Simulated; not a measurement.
# MoS2 with a defect (Ge on a Mo site): a single-point run

The task is a single point on MoS2 with a defect (Ge on a Mo site) that gives the gradients at the nuclei.

Program: an electronic-structure code. Level of theory: DFT, PBE, plane-wave PAW, default files, scalar-relativistic. These are calculated values, not measurements.

**1. The structure to begin with**

Symmetry: P-6m2, No. 187, hexagonal system. Conventional cell: a = 9.507 Å, b = 9.507 Å, c = 12.324 Å, α = 90.00°, β = 90.00°, γ = 120.00°. Ge (site symmetry -6m2) is surrounded by 6 S at 2.41 Å. Mo (site symmetry m) has 6 S at 2.41 Å in its first shell of neighbours. Around Mo (site symmetry -6m2) lie 6 S at 2.41 Å. Around Mo (site symmetry mm2) lie 6 S at 2.41 Å. S (site symmetry 3m) has 3 Mo at 2.41 Å in its first shell of neighbours. Only part of the 14 independent sites is listed.

Coordinates:

```
CELL_PARAMETERS angstrom
9.50700 0.00000 0.00000
-4.75350 8.23330 0.00000
0.00000 0.00000 12.32400
ATOMIC_POSITIONS crystal
Ge 0.11111 0.22222 0.25000
Mo 0.11111 0.55556 0.25000
Mo 0.11111 0.88889 0.25000
Mo 0.44444 0.22222 0.25000
Mo 0.44444 0.55556 0.25000
Mo 0.44444 0.88889 0.25000
Mo 0.77778 0.22222 0.25000
Mo 0.77778 0.55556 0.25000
Mo 0.77778 0.88889 0.25000
Mo 0.22222 0.11111 0.75000
Mo 0.22222 0.44444 0.75000
Mo 0.22222 0.77778 0.75000
Mo 0.55556 0.11111 0.75000
Mo 0.55556 0.44444 0.75000
Mo 0.55556 0.77778 0.75000
Mo 0.88889 0.11111 0.75000
Mo 0.88889 0.44444 0.75000
Mo 0.88889 0.77778 0.75000
S 0.11111 0.22222 0.62300
S 0.11111 0.55556 0.62300
S 0.11111 0.88889 0.62300
S 0.44444 0.22222 0.62300
S 0.44444 0.55556 0.62300
S 0.44444 0.88889 0.62300
S 0.77778 0.22222 0.62300
S 0.77778 0.55556 0.62300
S 0.77778 0.88889 0.62300
S 0.22222 0.11111 0.12300
S 0.22222 0.44444 0.12300
S 0.22222 0.77778 0.12300
S 0.55556 0.11111 0.12300
S 0.55556 0.44444 0.12300
S 0.55556 0.77778 0.12300
S 0.88889 0.11111 0.12300
S 0.88889 0.44444 0.12300
S 0.88889 0.77778 0.12300
S 0.11111 0.22222 0.87700
S 0.11111 0.55556 0.87700
S 0.11111 0.88889 0.87700
S 0.44444 0.22222 0.87700
S 0.44444 0.55556 0.87700
S 0.44444 0.88889 0.87700
S 0.77778 0.22222 0.87700
S 0.77778 0.55556 0.87700
S 0.77778 0.88889 0.87700
S 0.22222 0.11111 0.37700
S 0.22222 0.44444 0.37700
S 0.22222 0.77778 0.37700
S 0.55556 0.11111 0.37700
S 0.55556 0.44444 0.37700
S 0.55556 0.77778 0.37700
S 0.88889 0.11111 0.37700
S 0.88889 0.44444 0.37700
S 0.88889 0.77778 0.37700
```

**2. Running it**

input.yaml reads:

```yaml
crystal:
  lattice:
    - [9.507, 0.0, 0.0]
    - [-4.7535, 8.2333035138, 0.0]
    - [0.0, 0.0, 12.324]
  atoms:
    - { symbol: Ge, position: [0.1111111111, 0.2222222222, 0.25] }
    - { symbol: Mo, position: [0.1111111111, 0.5555555556, 0.25] }
    - { symbol: Mo, position: [0.1111111111, 0.8888888889, 0.25] }
    - { symbol: Mo, position: [0.4444444444, 0.2222222222, 0.25] }
    - { symbol: Mo, position: [0.4444444444, 0.5555555556, 0.25] }
    - { symbol: Mo, position: [0.4444444444, 0.8888888889, 0.25] }
    - { symbol: Mo, position: [0.7777777778, 0.2222222222, 0.25] }
    - { symbol: Mo, position: [0.7777777778, 0.5555555556, 0.25] }
    - { symbol: Mo, position: [0.7777777778, 0.8888888889, 0.25] }
    - { symbol: Mo, position: [0.2222222222, 0.1111111111, 0.75] }
    - { symbol: Mo, position: [0.2222222222, 0.4444444444, 0.75] }
    - { symbol: Mo, position: [0.2222222222, 0.7777777778, 0.75] }
    - { symbol: Mo, position: [0.5555555556, 0.1111111111, 0.75] }
    - { symbol: Mo, position: [0.5555555556, 0.4444444444, 0.75] }
    - { symbol: Mo, position: [0.5555555556, 0.7777777778, 0.75] }
    - { symbol: Mo, position: [0.8888888889, 0.1111111111, 0.75] }
    - { symbol: Mo, position: [0.8888888889, 0.4444444444, 0.75] }
    - { symbol: Mo, position: [0.8888888889, 0.7777777778, 0.75] }
    - { symbol: S, position: [0.1111111111, 0.2222222222, 0.623] }
    - { symbol: S, position: [0.1111111111, 0.5555555556, 0.623] }
    - { symbol: S, position: [0.1111111111, 0.8888888889, 0.623] }
    - { symbol: S, position: [0.4444444444, 0.2222222222, 0.623] }
    - { symbol: S, position: [0.4444444444, 0.5555555556, 0.623] }
    - { symbol: S, position: [0.4444444444, 0.8888888889, 0.623] }
    - { symbol: S, position: [0.7777777778, 0.2222222222, 0.623] }
    - { symbol: S, position: [0.7777777778, 0.5555555556, 0.623] }
    - { symbol: S, position: [0.7777777778, 0.8888888889, 0.623] }
    - { symbol: S, position: [0.2222222222, 0.1111111111, 0.123] }
    - { symbol: S, position: [0.2222222222, 0.4444444444, 0.123] }
    - { symbol: S, position: [0.2222222222, 0.7777777778, 0.123] }
    - { symbol: S, position: [0.5555555556, 0.1111111111, 0.123] }
    - { symbol: S, position: [0.5555555556, 0.4444444444, 0.123] }
    - { symbol: S, position: [0.5555555556, 0.7777777778, 0.123] }
    - { symbol: S, position: [0.8888888889, 0.1111111111, 0.123] }
    - { symbol: S, position: [0.8888888889, 0.4444444444, 0.123] }
    - { symbol: S, position: [0.8888888889, 0.7777777778, 0.123] }
    - { symbol: S, position: [0.1111111111, 0.2222222222, 0.877] }
    - { symbol: S, position: [0.1111111111, 0.5555555556, 0.877] }
    - { symbol: S, position: [0.1111111111, 0.8888888889, 0.877] }
    - { symbol: S, position: [0.4444444444, 0.2222222222, 0.877] }
    - { symbol: S, position: [0.4444444444, 0.5555555556, 0.877] }
    - { symbol: S, position: [0.4444444444, 0.8888888889, 0.877] }
    - { symbol: S, position: [0.7777777778, 0.2222222222, 0.877] }
    - { symbol: S, position: [0.7777777778, 0.5555555556, 0.877] }
    - { symbol: S, position: [0.7777777778, 0.8888888889, 0.877] }
    - { symbol: S, position: [0.2222222222, 0.1111111111, 0.377] }
    - { symbol: S, position: [0.2222222222, 0.4444444444, 0.377] }
    - { symbol: S, position: [0.2222222222, 0.7777777778, 0.377] }
    - { symbol: S, position: [0.5555555556, 0.1111111111, 0.377] }
    - { symbol: S, position: [0.5555555556, 0.4444444444, 0.377] }
    - { symbol: S, position: [0.5555555556, 0.7777777778, 0.377] }
    - { symbol: S, position: [0.8888888889, 0.1111111111, 0.377] }
    - { symbol: S, position: [0.8888888889, 0.4444444444, 0.377] }
    - { symbol: S, position: [0.8888888889, 0.7777777778, 0.377] }
kpoints:
  mp_grid: { grid: [3, 3, 2] }
scf:
  occupations: { method: fermi_dirac, width: 0.01 }
  max_iter: 50
hamiltonian:
  xc: pbe
  pseudopotentials: { kind: paw }
output:
  forces: true
  stress: true
  populations: true
  efg:
    quadrupole_moments_barn: { Ge: -0.196, Mo: -0.022, S: -0.0694 }
    contact_densities: true
basis:
  ecutwfc: "80 eV"
```

Command:

```sh
dft run input.yaml --threads 4 --pin off --max-ram 8192MiB --backend cpu --events-out ev --progress --plain --runs-dir out
```

Q: Will this input give a usable result? If not, why, and what should change?

The run converged and reported no error, with warnings (cutoff below recommended, gradients without spin orbit). It gives a largest force of 3.5 eV/Å, which is large; a structure far from rest gives such values too, whatever the setting.

Look at the input: basis.ecutwfc is 80 eV. The basis cutoff is far too low: the plane waves can't represent the orbitals near the cores. The potentials' recommended cutoff is 420 eV.

To check: delete basis.ecutwfc (the default then holds).

Of two timed runs behind this (inputs of 54 atoms), the shorter needed 25 s of wall time and the longer 87 s, on 4 threads of Arm Neoverse V2. The hosts were shared, and the program was a development build.
